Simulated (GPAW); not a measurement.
# GdTe (Fm-3m) in GPAW: convergence with bands over the usual count

Aim: find how far bands over the usual count must go before the results for GdTe settle, at PBE. This setting moves, with any that are tied to it; all else stays.

All numbers are computed with GPAW 26.7.0; they aren't measurements. Logs are shortened: lines on timing, memory, paths and dates and some standing lists are left out, and cuts for length are marked. The log counts tension as positive stress, the text compression.

## (1) Starting point

Symmetry: Fm-3m, No. 225, cubic system. Conventional cell: a = 6.226 Å, b = 6.226 Å, c = 6.226 Å, α = 90.00°, β = 90.00°, γ = 90.00°. Gd (site symmetry m-3m) has 6 Te at 3.11 Å as nearest neighbours. Around Te (site symmetry m-3m) lie 6 Gd at 3.11 Å.

The cell comes from a database or a generator and needn't be the stable form of this composition.

## (2) With bands over the usual count 0.72

run.py

```python
from ase import Atoms
from ase.dft.bandgap import bandgap
from ase.io import write
from ase.units import GPa
from gpaw import GPAW, PW

atoms = Atoms(['Gd', 'Te'],
              cell=[[0.0, 3.1129287316, 3.1129287316],
                    [3.1129287316, 0.0, 3.1129287316],
                    [3.1129287316, 3.1129287316, 0.0]],
              scaled_positions=[[0.0, 0.0, 0.0],
                                [0.5, 0.5, 0.5]],
              pbc=True)
atoms.set_initial_magnetic_moments([7.0, 0.0])

calc = GPAW(mode=PW(800),
            xc='PBE',
            kpts={'size': (6, 6, 6), 'gamma': True},
            occupations={'name': 'fermi-dirac', 'width': 0.05},
            nbands=18,
            convergence={'density': 1e-05, 'energy': 1e-05},
            maxiter=100,
            txt='gpaw.txt')
atoms.calc = calc
energy = atoms.get_potential_energy()
forces = atoms.get_forces()
stress = atoms.get_stress()
calc.write('gs.gpw')
write('result.traj', atoms)
print(f'Energy: {energy:.6f} eV')
print('Forces (eV/A):')
print(forces.round(4))
print('Stress (GPa):', (stress / GPa).round(3))
print('Moments:', calc.get_magnetic_moments().round(3))
print('Fermi level:', round(calc.get_fermi_level(), 4), 'eV')
print(f'Gap: {bandgap(calc)[0]:.4f} eV, direct: {bandgap(calc, direct=True)[0]:.4f} eV')
```

Potentials or basis: GPAW PAW data sets (gpaw-data 1.2.1), pw.

Command:

```console
$ OMP_NUM_THREADS=1 python run.py
```

It took 67 s on 1 thread of Arm Neoverse V2, shared host; peak memory 0.24 GiB.

Results:

- Free energy: -19.7528 eV
- Pressure: 0.6 GPa
- Band gap on the k mesh: none (metal or under the smearing width)
- Net moment: 6.83 μB per cell
- Site moments: Gd +6.69; Te -0.03 μB

## (3) With bands over the usual count 0.8

Changes to run.py since step 2:

```diff
@@ -19,3 +19,3 @@
             occupations={'name': 'fermi-dirac', 'width': 0.05},
-            nbands=18,
+            nbands=20,
             convergence={'density': 1e-05, 'energy': 1e-05},
```

Potentials or basis: GPAW PAW data sets (gpaw-data 1.2.1), pw.

Command:

```console
$ OMP_NUM_THREADS=1 python run.py
```

It took 72 s on 1 thread of Arm Neoverse V2, shared host; peak memory 0.25 GiB.

The run converged. Its results:

```
Free energy            : -19.7528 eV
Pressure               : 0.6 GPa
Band gap on the k mesh : none (metal or under the smearing width)
Net moment             : 6.83 μB per cell
Site moments           : Gd +6.69; Te -0.03 μB
```

## (4) With bands over the usual count 0.9

Changes to run.py since step 3:

```diff
@@ -19,3 +19,3 @@
             occupations={'name': 'fermi-dirac', 'width': 0.05},
-            nbands=20,
+            nbands=23,
             convergence={'density': 1e-05, 'energy': 1e-05},
```

Command:

```console
$ OMP_NUM_THREADS=1 python run.py
```

It took 83 s on 1 thread of Arm Neoverse V2, shared host; peak memory 0.25 GiB.

Results (log left out):

```yaml
Free_energy: -19.7528 eV
Pressure: 0.6 GPa
Band_gap_on_the_k_mesh: none (metal or under the smearing width)
Net_moment: 6.83 μB per cell
Site_moments: Gd +6.69; Te -0.03 μB
```

## (5) With bands over the usual count 1

Changes to run.py since step 4:

```diff
@@ -19,3 +19,3 @@
             occupations={'name': 'fermi-dirac', 'width': 0.05},
-            nbands=23,
+            nbands=25,
             convergence={'density': 1e-05, 'energy': 1e-05},
```

Command:

```console
$ OMP_NUM_THREADS=1 python run.py
```

Wall time 91 s (1 thread of Arm Neoverse V2, shared host); peak memory 0.26 GiB.

It converged, with:

```
Free energy            : -19.7528 eV
Pressure               : 0.6 GPa
Band gap on the k mesh : none (metal or under the smearing width)
Net moment             : 6.83 μB per cell
Site moments           : Gd +6.69; Te -0.03 μB
```

## (6) With bands over the usual count 1.3

Changes to run.py since step 5:

```diff
@@ -19,3 +19,3 @@
             occupations={'name': 'fermi-dirac', 'width': 0.05},
-            nbands=25,
+            nbands=33,
             convergence={'density': 1e-05, 'energy': 1e-05},
```

Potentials or basis: GPAW PAW data sets (gpaw-data 1.2.1), pw.

Command:

```console
$ OMP_NUM_THREADS=1 python run.py
```

It took 2 min on 1 thread of Arm Neoverse V2, shared host; peak memory 0.27 GiB.

It converged, with:

```
Free energy            : -19.7528 eV
Pressure               : 0.6 GPa
Band gap on the k mesh : none (metal or under the smearing width)
Net moment             : 6.83 μB per cell
Site moments           : Gd +6.69; Te -0.03 μB
```

## (7) With bands over the usual count 1.7

Changes to run.py since step 6:

```diff
@@ -19,3 +19,3 @@
             occupations={'name': 'fermi-dirac', 'width': 0.05},
-            nbands=33,
+            nbands=43,
             convergence={'density': 1e-05, 'energy': 1e-05},
```

Command:

```console
$ OMP_NUM_THREADS=1 python run.py
```

Wall time 2.6 min (1 thread of Arm Neoverse V2, shared host); peak memory 0.28 GiB.

The run converged. Its results:

* Free energy: -19.7528 eV
* Pressure: 0.6 GPa
* Band gap on the k mesh: none (metal or under the smearing width)
* Net moment: 6.83 μB per cell
* Site moments: Gd +6.69; Te -0.03 μB

## (8) With bands over the usual count 2.5

Changes to run.py since step 7:

```diff
@@ -19,3 +19,3 @@
             occupations={'name': 'fermi-dirac', 'width': 0.05},
-            nbands=43,
+            nbands=63,
             convergence={'density': 1e-05, 'energy': 1e-05},
```

Potentials or basis: GPAW PAW data sets (gpaw-data 1.2.1), pw.

Command:

```console
$ OMP_NUM_THREADS=1 python run.py
```

gpaw.txt:

```text
__  _  _
 | _ |_)|_||  |
 |__||  | ||/\| - 26.7.0

Input parameters:
  mode=PW(ecut=800.0),
  convergence={'density': 1e-05, 'energy': 1e-05},
  kpts=MonkhorstPack(size=(6, 6, 6), gamma=True),
  maxiter=100,
  nbands=63,
  occupations=Occupations(name='fermi-dirac', width=0.05),
  xc=XC(name='PBE')

Diagonalizing LCAO Hamiltonian
Converting LCAO to pw mode

                Te

       Gd

Atoms  # Å, Bohr magnetons
|   | symbol |        x |        y |        z |    initial magnetic moments |
|---|--------|----------|----------|----------|-----------------------------|
| 0 |     Gd | 0.000000 | 0.000000 | 0.000000 | ( 0.0000,  0.0000,  7.0000) |
| 1 |     Te | 3.112929 | 3.112929 | 3.112929 | ( 0.0000,  0.0000,  0.0000) |

Unit cell  # Å
| periodic |        x |        y |        z |  lengths |    angles |
|----------|----------|----------|----------|----------|-----------|
|      yes | 0.000000 | 3.112929 | 3.112929 | 4.402346 | 60.000000 |
|      yes | 3.112929 | 0.000000 | 3.112929 | 4.402346 | 60.000000 |
|      yes | 3.112929 | 3.112929 | 0.000000 | 4.402346 | 60.000000 |

Number of symmetries: 48
[... 51 lines left out ...]

BZ-sampling:
  Number of BZ points: 216
  Number of IBZ points: 16

  Monkhorst-Pack size: [6, 6, 6]
  Monkhorst-Pack shift: [0.08333333333333333, 0.08333333333333333, 0.08333333333333333]

K-points  # in reciprocal-cell coordinates
|     |                                coordinates |     weight |
|-----|--------------------------------------------|------------|
|   0 | (  0.00000000,   0.00000000,   0.00000000) | 0.00462963 |
|   1 | (  0.16666667,   0.16666667,   0.00000000) | 0.02777778 |
|   2 | (  0.16666667,   0.16666667,   0.16666667) | 0.03703704 |
|   3 | (  0.33333333,   0.16666667,   0.16666667) | 0.05555556 |
|   4 | (  0.33333333,   0.33333333,  -0.33333333) | 0.05555556 |
|   5 | (  0.33333333,   0.33333333,   0.00000000) | 0.02777778 |
|   6 | (  0.33333333,   0.33333333,   0.16666667) | 0.11111111 |
|   7 | (  0.33333333,   0.33333333,   0.33333333) | 0.03703704 |
|   8 | (  0.50000000,   0.33333333,  -0.33333333) | 0.11111111 |
|   9 | (  0.50000000,   0.33333333,  -0.16666667) | 0.05555556 |
| ... |                                            |            |
|  15 | (  0.50000000,   0.50000000,   0.50000000) | 0.01851852 |

Plane wave coefficients: 3138
Cutoff: 800.0 eV

Spin-components: 2 (collinear spins)
Bands:           63
Projectors:      13
Spin-degeneracy: 1
Datatype:        complex128

Parallelization:
  kpt:    1
  domain: 1
  band:   1

Density:
  Valence electrons: 24.0
  Components: 2
  Grid points: [30 30 30]
  Charge: 0.0  # |e|

Potential:
  Grid points: [30 30 30]

species:
  Gd:
    name:    Gadolinium
    Z:       64.0
    valence: 18
    core:    46
    charge:  0.0  # [|e|]
    compensation charges:
      type: gauss
      rc: 0.35  # [Å]
      lmax: 2
    cutoffs:
      filter: 1.17  # [Å]
      core: 1.83  # [Å]
    projectors
    | kind |    occ | energy [eV] | rcut [Å] |
    |------|--------|-------------|----------|
    |   5s |  2.000 |     -49.740 |    1.164 |
    |   6s |  2.000 |      -4.126 |    1.164 |
    |   5p |  6.000 |     -27.264 |    1.164 |
    |   6p |  0.000 |      -1.333 |    1.164 |
    |   5d |  1.000 |      -2.532 |    1.164 |
    |   4f |  7.000 |      -8.689 |    1.164 |
    |    d |        |      24.679 |    1.164 |
    |    f |        |      18.522 |    1.164 |

    Using partial waves for Gd as LCAO basis

  Te:
    name:    Tellurium
    Z:       52.0
    valence: 6
    core:    46
    charge:  0.0  # [|e|]
    compensation charges:
      type: gauss
      rc: 0.36  # [Å]
      lmax: 2
    cutoffs:
      filter: 2.09  # [Å]
      core: 3.17  # [Å]
    projectors
    | kind |    occ | energy [eV] | rcut [Å] |
    |------|--------|-------------|----------|
    |   5s |  2.000 |     -15.089 |    1.180 |
    |   5p |  4.000 |      -5.955 |    1.196 |
    |    s |        |      12.123 |    1.180 |
    |    p |        |      21.256 |    1.196 |
    |    d |        |       0.000 |    1.238 |

    Using partial waves for Te as LCAO basis

Reference energy: -491492.257359  # eV

eigensolver:
  PPCG
  Converge bands: occupied
  niter=2

density mixing:
  MSR1-Mixer
  Pratt-step length: 0.05
  Maximum mixing coefficient: 0.75
  Old densities: 10
  SVD Regularization: 0.005
  Good broyden scale: 1.0
  Trust region scale: 1.0
  Backstep threshold: 4.0
  History deletion threshold: 6.0
  Fourier metric: weight=20.0, sigma=0.015

occupation numbers:
  Fermi-Dirac:
    width: 0.0500  # eV

poisson solver:
  ecut: 6400.0  # eV

xc functional:
  name: PBE with 2 nearest neighbor stencil

convergence criteria:
- Maximum integral of absolute [dens]ity change: 1e-05 electrons / valence electron
- Maximum [total energy] change in last 3 cyles: 1e-05 eV / valence electron
- Maximum integral of absolute [eigenst]ate change: 4e-08 eV^2 / valence electron
maximum number of iterations: 100

SCF iterations
|iter     | |      energy | eigst |  dens |  magmom |
|---------|-|-------------|-------|-------|---------|
|iter:   1| |  -25.840791 | +1.13 |       |  +6.9968|
|iter:   2| |  -21.671271 | -0.74 | -0.49 |  +6.9138|
|iter:   3| |  -20.742578 | -2.35 | -1.05 |  +6.9366|
|iter:   4| |  -19.765252 | -1.75 | -1.12 |  +7.0145|
|iter:   5| |  -19.723418 | -3.07 | -1.30 |  +6.9722|
|iter:   6| |  -20.019316 | -2.55 | -1.36 |  +6.9920|
|iter:   7| |  -19.730286 | -2.67 | -1.12 |  +6.9298|
|iter:   8| |  -19.732889 | -3.38 | -1.43 |  +6.8189|
|iter:   9| |  -19.740478 | -4.03 | -1.84 |  +6.7889|
|iter:  10| |  -19.740560 | -6.31 | -1.87 |  +6.7889|
|iter:  11| |  -19.737165 | -4.28 | -1.89 |  +6.7812|
|iter:  12| |  -19.752693 | -4.13 | -2.13 |  +6.7903|
|iter:  13| |  -19.740262 | -3.73 | -1.88 |  +6.7993|
|iter:  14| |  -19.740648 | -4.98 | -2.30 |  +6.8170|
|iter:  15| |  -19.740699 | -6.94 | -3.02 |  +6.8228|
|iter:  16| |  -19.740695c| -7.56c| -3.31 |  +6.8263|
|iter:  17| |  -19.740672c| -8.08c| -3.72 |  +6.8278|
|iter:  18| |  -19.740674c| -8.27c| -4.57 |  +6.8280|
|iter:  19| |  -19.740675c| -8.62c| -4.88 |  +6.8280|
|iter:  20| |  -19.740675c| -9.38c| -5.55c|  +6.8280|

Converged in 20 steps
Energy contributions relative to reference atoms: (reference = -491492.257359)

Energy contributions:
  Kinetic:          63.076237
  Coulomb:         -56.808612
  Zero:             -0.733206
  External:          0.000000
  Xc:              -25.262958
  Entropy:          -0.024273
  Spinorbit:         0.000000
  ----------------------------
  Free energy:     -19.752812
  Extrapolated:    -19.740675

dipole moment: (-34.507683, -34.507683, -34.507683)  # |e|*Ang

Total magnetic moment: (0.000000, 0.000000, 6.828011)

Local magnetic moments
|        x |        y |         z |
|----------|----------|-----------|
| 0.000000 | 0.000000 |  6.690476 |  # Gd   0
| 0.000000 | 0.000000 | -0.027492 |  # Te   1

Fermi level: 9.262
Eigenvalues  # (at kpt = [0.000, 0.000, 0.000])
| band index |      eig [eV] | occ [0-1] |      eig [eV] | occ [0-1] |
|------------|---------------|-----------|---------------|-----------|
|          0 |       -36.502 |     1.000 |       -33.470 |     1.000 |
|        ... |               |           |               |           |
|          5 |         4.450 |     1.000 |         6.929 |     1.000 |
|          6 |         4.450 |     1.000 |         6.929 |     1.000 |
|          7 |         4.450 |     1.000 |         6.929 |     1.000 |
|          8 |         4.580 |     1.000 |         9.486 |     0.011 |
|          9 |         4.612 |     1.000 |         9.614 |     0.001 |
|         10 |         4.612 |     1.000 |         9.614 |     0.001 |
[... 8 lines left out ...]
|         19 |         9.686 |     0.000 |        10.334 |     0.000 |
|         20 |        10.480 |     0.000 |        10.717 |     0.000 |
|        ... |               |           |               |           |
|         62 |        43.979 |     0.000 |        44.124 |     0.000 |

No gap
No difference between direct/indirect transitions

Forces  # eV/Ang
|        x |       y |       z |
|----------|---------|---------|
| -0.00000 | 0.00000 | 0.00000 |  # Gd   0
|  0.00000 | 0.00000 | 0.00000 |  # Te   1

Stress tensor  # eV/Ang^3
|         x |         y |         z |
|-----------|-----------|-----------|
| -0.003698 |  0.000000 |  0.000000 |
|  0.000000 | -0.003698 | -0.000000 |
|  0.000000 | -0.000000 | -0.003698 |

# Writing to gs.gpw (mode='')
```

stdout:

```text
Energy: -19.740675 eV
Forces (eV/A):
[[-0.  0.  0.]
 [ 0.  0.  0.]]
Stress (GPa): [-0.592 -0.592 -0.592 -0.     0.     0.   ]
Moments: [ 6.69  -0.027]
Fermi level: 9.2622 eV
Gap: 0.0000 eV, direct: 0.0000 eV
```

It took 4 min on 1 thread of Arm Neoverse V2, shared host; peak memory 0.32 GiB.

Results:

* Free energy: -19.7528 eV
* Pressure: 0.6 GPa
* Band gap on the k mesh: none (metal or under the smearing width)
* Net moment: 6.83 μB per cell
* Site moments: Gd +6.69; Te -0.03 μB

## (9) The series at a glance

```tsv
bands over the usual count	energy less the tightest run, at zero smearing (meV/atom)	SCF cycles	CPU time (s)	peak memory (GiB)
0.72	0.00	19	67	0.24
0.8	0.00	19	72	0.25
0.9	0.00	19	83	0.25
1	0.00	19	91	0.26
1.3	0.00	19	120	0.27
1.7	0.00	19	160	0.28
2.5	0.00	20	240	0.32
```

Against the tightest run, the energy stays within 1 meV/atom from 0.72 on. The tightest run that finished is the yardstick and may itself not be fully converged.

Caveats: one-centre terms of the f shell are cut off; spin-orbit coupling is left out, which moves the levels of the heavy elements; a cell with one magnetic atom can't hold antiferromagnetic order, which such compounds often take; without U or exact exchange the f levels are misplaced, which can close gaps and shift moments and volumes.
